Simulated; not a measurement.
InTe: one input, then a changed one

The geometry is COD entry 1537671, unchecked; take it as a test cell. The listed cell was then made from it by scaling, straining or moving an atom.

First run: DFT, PBE, all-electron LAPW, scalar-relativistic.

Command: `dft run input.yaml --threads 1 --pin off --max-ram 2048MiB --backend cpu --events-out ev --progress --plain --runs-dir out` The run took 15 s on 1 thread of Arm Neoverse V1, on a shared host, peak memory 0.36 GiB.

```yaml
crystal:
  lattice:
    - [3.5488017367, 0.0, 0.0]
    - [0.0, 3.5488017367, 0.0]
    - [0.0, 0.0, 3.5488017367]
  atoms:
    - { symbol: In, position: [0.0, 0.0, 0.0] }
    - { symbol: Te, position: [0.5, 0.5, 0.5] }
kpoints:
  mp_grid: { grid: [10, 10, 10] }
scf:
  occupations: { method: fermi_dirac, width: 0.05 }
hamiltonian:
  xc: pbe
  pseudopotentials: { kind: all_electron, lapw: { basis_error: 0.001 } }
output:
  forces: true
  stress: true
  eigenvalues: true
```

Result: converged; pressure 19.50 GPa; 9 SCF iterations.

No spin–orbit coupling, which matters for the heavy atoms here.

The input is then changed:

```diff
@@ -12,6 +12,7 @@
   occupations: { method: fermi_dirac, width: 0.05 }
 hamiltonian:
-  xc: pbe
+  xc: r2scan
   pseudopotentials: { kind: all_electron, lapw: { basis_error: 0.001 } }
+  dispersion: d4
 output:
   forces: true
```

(1) What does the second run give?

Answers

(1) It converged; pressure 17.92 GPa; 10 SCF iterations.
